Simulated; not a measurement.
# CeTe (Fm-3m): settings compared

Aim: see how the results for CeTe move with the level of theory and the settings. Levels: PBEsol, PBE. Tasks: single point.

Everything below comes from runs of the program. Logs are shortened: lines on timing, memory, paths and dates and some standing lists are left out, and cuts for length are marked.

## Step 1: The crystal as given

The structure is cubic, space group Fm-3m (No. 225). Conventional cell: a = 6.346 Å, b = 6.346 Å, c = 6.346 Å, α = 90.00°, β = 90.00°, γ = 90.00°. Around Ce (site symmetry m-3m) lie 6 Te at 3.17 Å. Te (site symmetry m-3m) has 6 Ce at 3.17 Å as nearest neighbours.

## Step 2: Single point, PBEsol, collinear spin, ferromagnetic start

Input file input.yaml:

```yaml
crystal:
  lattice:
    - [0.0, 3.173, 3.173]
    - [3.173, 0.0, 3.173]
    - [3.173, 3.173, 0.0]
  atoms:
    - { symbol: Ce, position: [0.0, 0.0, 0.0], spin: 1.0 }
    - { symbol: Te, position: [0.5, 0.5, 0.5] }
hamiltonian:
  xc: pbesol
  pseudopotentials: { kind: paw }
magnetization:
  spin_polarized: true
kpoints:
  mp_grid: { grid: [7, 7, 7] }
scf:
  occupations: { method: gaussian, width: 0.1 }
output:
  forces: true
  stress: true
  eigenvalues: true
```

Potentials or basis: built-in PAW.

Launch:

```bash
$ dft run input.yaml --threads 2 --pin off --max-ram 5632MiB --backend cpu --events-out ev --progress --plain --runs-dir out
```

Standard output:

```text
Warning: RAYON_NUM_THREADS=2 ignored (pool sized by the plan → 2); use --threads N
band count auto-derived: 24 (N_el = 28.0; filled up to band 14; 19 by the electrons, moments and atoms)
Engine: dft, aarch64-unknown-linux-gnu
Pseudopotentials: kind: paw
Pseudopotential: Ce, paw, valence charge 12, recommended cutoff 420 eV (normal), Ce.paw
Pseudopotential: Te, paw, valence charge 16, recommended cutoff 420 eV (normal), Te.paw
Functional definition: PBEsol
  exchange = pbesol_x
  correlation = pbesol_c
Crystal: 2 atoms, lattice volume = 63.891 Å³
Basis set: ecut = 420 eV, 1243 PW (Γ), exchange–correlation on 60×60×60 points (8 copies of the dense FFT grid, shifted against one another)
Bands: 24, of which v1, the nominal top of the filled ones, is band 14 counted from 1 (13 counted from 0)
Symmetry: 48 space group operations
Space group: Fm-3m (ITA 225), of the structure as read, at distance tolerance 4.0e-5 Å
Magnetic group: BNS 225.116 (UNI 1618), of the structure as read, at distance tolerance 4.0e-5 Å
k-points: 20 of 343
Non-local potential: Ce, projectors of the file, l = 0: 3, l = 1: 2, l = 2: 2, l = 3: 3
Non-local potential: Te, projectors of the file, l = 0: 2, l = 1: 2, l = 2: 2, l = 3: 2
PAW form: soft (Blöchl's): semilocal exchange-correlation on the pseudo side does not see the compensation charge
PAW frozen core: Ce, regenerated for the run's functional, and the local potential with it (the file was generated under x = pbe(κ = 0.804, μ = 0.2195149727645171), c = pbe(β = 0.06672455060314922))
PAW frozen core: Te, regenerated for the run's functional, and the local potential with it (the file was generated under x = pbe(κ = 0.804, μ = 0.2195149727645171), c = pbe(β = 0.06672455060314922))
PAW one-centre angular grid: Ce, 590 points (default); XC on 64 Gauss nodes
PAW one-centre angular grid: Te, 590 points (default); XC on 64 Gauss nodes
Initial density: superposition of atomic densities (chi_scale 0.1, normalization cell, long waves kept (reshape's long-wave potential 0.00 eV rms))
Starting moments: Σ|m| = 1 μB on 1 of 2 sites
Initial wavefunctions: pseudopotential atomic-orbital guess
Functional: x = pbesol(κ = 0.804, μ = 0.12345679012345678), c = pbesol(β = 0.046)
SCF iter   1: F=—  HF=-13389.878050 eV  |F-HF|=—  |Δ(HF+E_count)|=         —  Δρ=6.23e-2 (↑5.93e-2 ↓6.23e-2)  dr2=3.05e0  dr2_m=3.36e-1  M=0.303 μB ∫|m|=0.327 μB  β_m=0.30  ethr=3.10e-3  ⟨swp⟩=5.8  Hψ=4463  notcnv=0
Mixer restart at iter 1: flushing history
preconditioner: auto → Kerker (q_TF=auto, 2.378 Å⁻¹)  [metal: Δε(μ)=0.019 eV  Ē_g=5.620 eV  σ=0.100 eV  W_gap=0.10  n_scr=14 (ndim 8)  ℏωp=14.7 eV  f_vac=0.002  D(μ)=4.32/eV (n_scr^D=58)]
spin=Collinear: Kerker preconditioning applied to the charge; magnetization (m = ρ↑ − ρ↓) channel mixes plain (no charge-response kernel on spin).
SCF iter   2: F=—  HF=-13389.268605 eV  |F-HF|=—  |Δ(HF+E_count)|=   6.09e-1  Δρ=4.46e-2 (↑3.78e-2 ↓4.46e-2)  dr2=1.29e0  dr2_m=1.48e-1  M=0.341 μB ∫|m|=0.362 μB  β_m=0.56  ethr=3.10e-3  ⟨swp⟩=3.7  Hψ=2107  notcnv=0  defer=38
SCF iter   3: F=—  HF=-13388.773745 eV  |F-HF|=—  |Δ(HF+E_count)|=   4.95e-1  Δρ=1.73e-2 (↑1.73e-2 ↓1.29e-2)  dr2=5.08e-2  dr2_m=1.17e-1  M=0.701 μB ∫|m|=0.716 μB  β_m=0.78  ethr=3.10e-3  ⟨swp⟩=3.7  Hψ=2174  notcnv=0  defer=34
SCF iter   4: F=—  HF=-13388.868294 eV  |F-HF|=—  |Δ(HF+E_count)|=   9.45e-2  Δρ=1.38e-2 (↑1.38e-2 ↓7.04e-3)  dr2=4.55e-2  dr2_m=6.04e-2  M=0.896 μB ∫|m|=0.913 μB  β_m=0.89  ethr=1.81e-4  ⟨swp⟩=2.6  Hψ=1948  notcnv=0  defer=54
SCF iter   5: F=—  HF=-13388.975478 eV  |F-HF|=—  |Δ(HF+E_count)|=   1.07e-1  Δρ=1.53e-3 (↑9.05e-4 ↓1.53e-3)  dr2=5.79e-3  dr2_m=1.38e-4  M=1.129 μB ∫|m|=1.158 μB  β_m=0.94  ethr=1.63e-4  ⟨swp⟩=3.0  Hψ=1911  notcnv=0  defer=56
SCF iter   6: F=—  HF=-13388.980520 eV  |F-HF|=—  |Δ(HF+E_count)|=   5.04e-3  Δρ=8.42e-4 (↑6.53e-4 ↓8.42e-4)  dr2=2.49e-3  dr2_m=2.65e-5  M=1.151 μB ∫|m|=1.184 μB  β_m=0.97  ethr=2.07e-5  ⟨swp⟩=2.1  Hψ=2029  notcnv=0  defer=51
SCF iter   7: F=—  HF=-13388.982215 eV  |F-HF|=—  |Δ(HF+E_count)|=   1.70e-3  Δρ=1.83e-4 (↑1.83e-4 ↓1.53e-4)  dr2=4.24e-5  dr2_m=5.79e-6  M=1.172 μB ∫|m|=1.208 μB  β_m=0.99  ethr=8.88e-6  ⟨swp⟩=2.0  Hψ=1645  notcnv=0  defer=51
SCF iter   8: F=—  HF=-13388.983629 eV  |F-HF|=—  |Δ(HF+E_count)|=   1.41e-3  Δρ=1.02e-4 (↑9.43e-5 ↓1.02e-4)  dr2=2.09e-5  dr2_m=8.70e-7  M=1.173 μB ∫|m|=1.208 μB  β_m=0.99  ethr=1.51e-7  ⟨swp⟩=2.0  Hψ=1332  notcnv=0  defer=51
SCF iter   9: F=—  HF=-13388.983698 eV  |F-HF|=—  |Δ(HF+E_count)|=   6.91e-5  Δρ=2.94e-5 (↑2.94e-5 ↓1.10e-5)  dr2=4.61e-7  dr2_m=1.14e-7  M=1.170 μB ∫|m|=1.205 μB  β_m=1.00  ethr=7.45e-8  ⟨swp⟩=2.0  Hψ=1416  notcnv=0  defer=51
SCF iter  10: F=—  HF=-13388.983698 eV  |F-HF|=—  |Δ(HF+E_count)|=   3.34e-7  Δρ=2.67e-5 (↑2.67e-5 ↓8.27e-6)  dr2=2.69e-7  dr2_m=1.55e-7  M=1.170 μB ∫|m|=1.206 μB  β_m=1.00  ethr=1.65e-9  ⟨swp⟩=2.8  Hψ=1845  notcnv=0  defer=51
SCF iter  11: F=—  HF=-13388.983699 eV  |F-HF|=—  |Δ(HF+E_count)|=   7.42e-7  Δρ=2.49e-6 (↑2.49e-6 ↓1.39e-6)  dr2=7.35e-9  dr2_m=6.69e-10  M=1.171 μB ∫|m|=1.206 μB  β_m=1.00  ethr=9.60e-10  ⟨swp⟩=2.0  Hψ=1413  notcnv=0  defer=51
iter 12 did not close the SCF: its close was put off for a magnetic moment that had not settled (scf_convergence_deferred on its scf_iter line)
SCF iter  12: F=-13388.983699 eV  HF=-13388.983699 eV  |F-HF|=1.13e-8  |Δ(HF+E_count)|=   8.90e-9  Δρ=5.13e-6 (↑5.13e-6 ↓8.94e-7)  dr2=1.28e-8  dr2_m=4.94e-9  M=1.171 μB ∫|m|=1.206 μB  β_m=1.00  ethr=2.62e-11  ⟨swp⟩=5.2  Hψ=3670  notcnv=0
SCF iter  13: F=-13388.983699 eV  HF=-13388.983699 eV  |F-HF|=4.69e-9  |Δ(HF+E_count)|=  4.35e-10  Δρ=2.74e-6 (↑2.74e-6 ↓2.44e-7)  dr2=5.12e-9  dr2_m=1.12e-9  M=1.171 μB ∫|m|=1.206 μB  ethr=2.62e-11  ⟨swp⟩=1.9  Hψ=2523  notcnv=0
SCF 1 converged in 13 iterations: F = -13388.983699 eV  dr2 = 5.12e-9
Symmetry: 24 space group operations
k-points: 24 of 343
Initial density: read from a saved state, or passed on in memory by an earlier SCF of this step, an earlier step, the calling program or the single point that the run made first
Starting moments: Σ|m| = 1 μB on 1 of 2 sites; this step starts from the density that it was given
Initial wavefunctions: those read from a saved state, or passed on in memory by an earlier step or the calling program
iter 1 solved again at ethr=1.83e-11 eV; its pass at ethr=3.57e-6 eV (dr2=5.12e-9 eV) is discarded
SCF iter   1: F=—  HF=-13388.983699 eV  |F-HF|=—  |Δ(HF+E_count)|=         —  Δρ=2.74e-6 (↑2.74e-6 ↓2.44e-7)  dr2=5.12e-9  dr2_m=1.12e-9  M=1.171 μB ∫|m|=1.206 μB  ethr=1.83e-11  ⟨swp⟩=1.0  Hψ=6362  notcnv=0
preconditioner: auto → Kerker (q_TF=auto, 2.378 Å⁻¹)  [metal: Δε(μ)=0.007 eV  Ē_g=10.892 eV  σ=0.100 eV  W_gap=0.04  n_scr=14 (ndim 8)  ℏωp=18.6 eV  f_vac=0.002  D(μ)=10.17/eV (n_scr^D=168)]
spin=Collinear: Kerker preconditioning applied to the charge; magnetization (m = ρ↑ − ρ↓) channel mixes plain (no charge-response kernel on spin).
SCF iter   2: F=—  HF=-13388.984457 eV  |F-HF|=—  |Δ(HF+E_count)|=   7.58e-4  Δρ=2.47e-4 (↑2.47e-4 ↓8.96e-5)  dr2=6.58e-5  dr2_m=7.09e-6  M=1.170 μB ∫|m|=1.204 μB  ethr=3.57e-6  ⟨swp⟩=1.0  Hψ=5087  notcnv=0
SCF iter   3: F=—  HF=-13388.984461 eV  |F-HF|=—  |Δ(HF+E_count)|=   3.45e-6  Δρ=3.36e-5 (↑3.36e-5 ↓8.89e-6)  dr2=1.18e-6  dr2_m=1.67e-7  M=1.172 μB ∫|m|=1.207 μB  ethr=3.65e-7  ⟨swp⟩=1.2  Hψ=2512  notcnv=0
SCF iter   4: F=-13388.984461 eV  HF=-13388.984461 eV  |F-HF|=3.02e-9  |Δ(HF+E_count)|=   6.49e-8  Δρ=2.26e-6 (↑2.26e-6 ↓1.13e-6)  dr2=4.19e-9  dr2_m=3.32e-10  M=1.172 μB ∫|m|=1.206 μB  ethr=3.57e-10  ⟨swp⟩=2.0  Hψ=2902  notcnv=0
SCF iter   5: F=-13388.984461 eV  HF=-13388.984461 eV  |F-HF|=3.03e-9  |Δ(HF+E_count)|=  6.73e-11  Δρ=2.28e-6 (↑2.28e-6 ↓1.14e-6)  dr2=4.22e-9  dr2_m=3.45e-10  M=1.172 μB ∫|m|=1.206 μB  ethr=1.50e-11  ⟨swp⟩=1.8  Hψ=3705  notcnv=0
SCF 2 converged in 5 iterations: F = -13388.984461 eV  dr2 = 4.22e-9
an SCF along what the orbitals of the run's state read of its open shells (or to have them read: on a GPU, or by another smearing), with 24 of the crystal's symmetry operations given up (24 k-points in place of 20), reached no lower state that the run goes on to. This is no proof of a minimum
Symmetry: 12 space group operations
k-points: 44 of 343
iter 1 solved again at ethr=1.83e-11 eV; its pass at ethr=3.57e-6 eV (dr2=5.12e-9 eV) is discarded
SCF iter   1: F=—  HF=-13388.983699 eV  |F-HF|=—  |Δ(HF+E_count)|=         —  Δρ=2.74e-6 (↑2.74e-6 ↓2.44e-7)  dr2=5.12e-9  dr2_m=1.12e-9  M=1.171 μB ∫|m|=1.206 μB  ethr=1.83e-11  ⟨swp⟩=1.0  Hψ=11675  notcnv=0
spin=Collinear: Kerker preconditioning applied to the charge; magnetization (m = ρ↑ − ρ↓) channel mixes plain (no charge-response kernel on spin).
SCF iter   2: F=—  HF=-13388.984300 eV  |F-HF|=—  |Δ(HF+E_count)|=   6.01e-4  Δρ=1.30e-3 (↑1.30e-3 ↓1.33e-4)  dr2=1.02e-3  dr2_m=2.30e-4  M=1.177 μB ∫|m|=1.212 μB  ethr=3.57e-6  ⟨swp⟩=1.1  Hψ=9306  notcnv=0
SCF iter   3: F=—  HF=-13388.984189 eV  |F-HF|=—  |Δ(HF+E_count)|=   1.11e-4  Δρ=2.16e-4 (↑2.16e-4 ↓4.54e-5)  dr2=2.23e-5  dr2_m=7.08e-6  M=1.168 μB ∫|m|=1.202 μB  ethr=3.57e-6  ⟨swp⟩=1.4  Hψ=4680  notcnv=0
SCF iter   4: F=—  HF=-13388.984187 eV  |F-HF|=—  |Δ(HF+E_count)|=   1.81e-6  Δρ=1.39e-5 (↑1.39e-5 ↓6.27e-6)  dr2=1.68e-7  dr2_m=1.38e-8  M=1.166 μB ∫|m|=1.201 μB  ethr=1.97e-7  ⟨swp⟩=1.1  Hψ=4588  notcnv=0
SCF iter   5: F=-13388.984187 eV  HF=-13388.984187 eV  |F-HF|=2.35e-9  |Δ(HF+E_count)|=   1.66e-9  Δρ=1.87e-6 (↑1.87e-6 ↓5.26e-7)  dr2=2.83e-9  dr2_m=4.64e-10  M=1.167 μB ∫|m|=1.201 μB  ethr=3.57e-10  ⟨swp⟩=1.6  Hψ=5335  notcnv=0
SCF iter   6: F=-13388.984187 eV  HF=-13388.984187 eV  |F-HF|=2.27e-9  |Δ(HF+E_count)|=  5.46e-11  Δρ=1.85e-6 (↑1.85e-6 ↓5.28e-7)  dr2=2.73e-9  dr2_m=4.64e-10  M=1.167 μB ∫|m|=1.201 μB  ethr=1.01e-11  ⟨swp⟩=1.3  Hψ=6470  notcnv=0
SCF 3 converged in 6 iterations: F = -13388.984187 eV  dr2 = 2.73e-9
an SCF along what the orbitals of the run's state read of its open shells (or to have them read: on a GPU, or by another smearing), with 36 of the crystal's symmetry operations given up (44 k-points in place of 20), reached no lower state that the run goes on to. This is no proof of a minimum
SCF converged after 13 iterations
Magnetization: 1.1709 μB (14.5854 up, 13.4146 down)
Absolute magnetization: 1.2067 μB (∫|ρ↑−ρ↓|, with the PAW one-centre terms)
Spin contamination: 0.0062 ħ² per cell (⟨S²⟩ above its minimum at these occupations)
Per-site moments (μB) at R_I (Å): [(0.9996274380078224, 1.3088625), (-0.01345517978645012, 1.3088625)]
Free energy (F): -13388.983699 eV
Harris-Foulkes:  -13388.983699 eV  (|F-HF|=4.69e-9)
Internal energy: -13388.932837 eV  (E = F + TS)
E sigma→0 (E₀):  -13388.958268 eV
Entropy (-TS):   -0.050862 eV (-25.431 meV/atom)
Fermi energy:    11.981081 eV
--- Per-component energies (eV) ---
  E_band       = -260.150093
  E_kinetic    = 546.788787
  E_local      = -1673.813049  (includes V_loc(G=0)·N_el)
  E_nonlocal   = -337.837082
  E_hartree    = 952.106210
  E_xc         = -342.827603
  E_vxc        = -348.527909  (∫ρ·V_xc dr)
  E_paw        = -9978.499201  (= ΣΔE_a)
  E_vpaw       = -350.974104  (= ΣTr[D̂ρ^β])
  E_aug_tail   = -0.000232  (compensation charges beyond the density's cutoff)
  E_ewald      = -2555.451779
  E_core_change = 0.601111  (= ΣΔE_core)
  E_smearing   = -0.050862  (= −TS)
  E_closure    = 0.000000  (closes the sum)
  Σ components = -13388.983699   (vs F -13388.983699, Δ=0.00e0)
--- Forces (eV/Å), atoms counted from 1 ---
  atom   1  Ce    -0.00000000     0.00000000    -0.00000000
  atom   2  Te     0.00000000     0.00000000     0.00000000
  max |Σ_I F_I| component: 2.41e-29 eV/Å
--- Stress (GPa, compression-positive) ---
       -2.378026      -0.000000       0.000000
        0.000000      -2.378026       0.000000
        0.000000       0.000000      -2.378026
  P = ⅓ Tr σ = -2.3780 GPa (-23.780 kbar)
--- Band table (eV; the first three rows and the last of 40) ---
  k-point 0 ↑: bands = ["-25.3219", "-25.3219", "-25.2973", "-25.2973", "-25.2973", "-23.1771", "-5.9354", "-5.9354", "-5.9354", "-0.3724", "9.7219", "9.7219", "9.7219", "11.9755", "11.9755", "11.9755", "12.0194", "12.2158", "12.2158", "12.2158", "12.6713", "12.6713", "12.8393", "12.8393"]
  k-point 1 ↑: bands = ["-25.3220", "-25.3220", "-25.2973", "-25.2972", "-25.2972", "-23.1733", "-6.0245", "-5.9374", "-5.9374", "-0.1681", "8.9013", "9.2876", "9.2876", "11.7425", "11.9901", "11.9901", "12.2116", "12.2176", "12.2560", "12.2560", "12.5575", "12.5575", "12.9185", "13.9495"]
  k-point 2 ↑: bands = ["-25.3222", "-25.3222", "-25.2971", "-25.2969", "-25.2969", "-23.1649", "-6.2103", "-5.9418", "-5.9418", "0.3061", "7.6059", "8.6062", "8.6062", "11.7525", "11.9974", "11.9974", "12.2010", "12.2010", "12.2216", "12.2587", "13.2226", "13.2226", "13.2714", "15.7293"]
  k-point 19 ↓: bands = ["-25.3308", "-25.3267", "-25.3010", "-25.3007", "-25.3001", "-22.6585", "-5.7779", "-5.7526", "-5.6436", "0.3724", "7.9415", "8.5088", "8.6069", "12.1674", "12.4837", "12.7203", "12.7401", "12.7639", "12.8155", "12.9035", "13.5178", "14.1503", "15.0474", "15.3615"]
```

Wall time 33 s (2 threads of Arm Neoverse V1, shared host); peak memory 0.55 GiB.

What came out:

```yaml
Free_energy: -13388.9837 eV
Pressure: -2.4 GPa
Band_gap_on_the_k_mesh: none (metal or under the smearing width)
Net_moment: 1.17 μB per cell
Absolute_moment: 1.21 μB per cell
Site_moments: Ce +1.00; Te -0.01 μB
```

Caveat: the magnetic or orbital state may not be the lowest; spin-orbit coupling is left out, which moves the levels of the heavy elements; without U or exact exchange the f levels are misplaced, which can close gaps and shift moments and volumes; the PAW data sets come from PBE, with cores solved anew for the run's functional, which leaves a small shift of forces and pressure. The state reached can hang on the start; a lower one may exist.

## Step 3: Single point, PBE, collinear spin, ferromagnetic start

Edit input.yaml of step 2 so:

```diff
@@ -9,3 +9,3 @@
 hamiltonian:
-  xc: pbesol
+  xc: pbe
   pseudopotentials: { kind: paw }
@@ -16,3 +16,3 @@
 scf:
-  occupations: { method: gaussian, width: 0.1 }
+  occupations: { method: gaussian, width: 0.05 }
 output:
```

Potentials or basis: built-in PAW.

Launch:

```bash
$ dft run input.yaml --threads 2 --pin off --max-ram 5632MiB --backend cpu --events-out ev --progress --plain --runs-dir out
```

Run time: 4.3 min. Hardware: 2 threads of Arm Neoverse V1, shared host; peak memory 1.3 GiB.

The run converged. Its results:

- Free energy: -13558.3077 eV
- Pressure: 1.0 GPa
- Band gap on the k mesh: none (metal or under the smearing width)
- Net moment: 1.17 μB per cell
- Absolute moment: 1.21 μB per cell
- Site moments: Ce +1.03; Te -0.01 μB

Stress tensor (GPa, compression positive):
```
 1.04 -0.07 -0.07
-0.07  1.04 -0.07
-0.07 -0.07  1.04
```

Levels at points of the mesh, in eV from the Fermi level:
Spin up:
```
           k point  band 11  band 12  band 13  band 14  band 15  band 16  band 17  band 18  band 19  band 20
(0.00, 0.00, 0.00)    -2.35    -2.29    -2.29    -0.02    -0.01     0.01     0.01     0.39     0.39     0.53
```
Spin down:
| k point | band 11 | band 12 | band 13 | band 14 | band 15 | band 16 |
| --- | --- | --- | --- | --- | --- | --- |
| (0.00, 0.00, 0.00) | -2.23 | -2.23 | -2.18 | 0.17 | 0.17 | 0.24 |

Caveat: the magnetic or orbital state may not be the lowest; spin-orbit coupling is left out, which moves the levels of the heavy elements; without U or exact exchange the f levels are misplaced, which can close gaps and shift moments and volumes. The state reached can hang on the start; a lower one may exist.
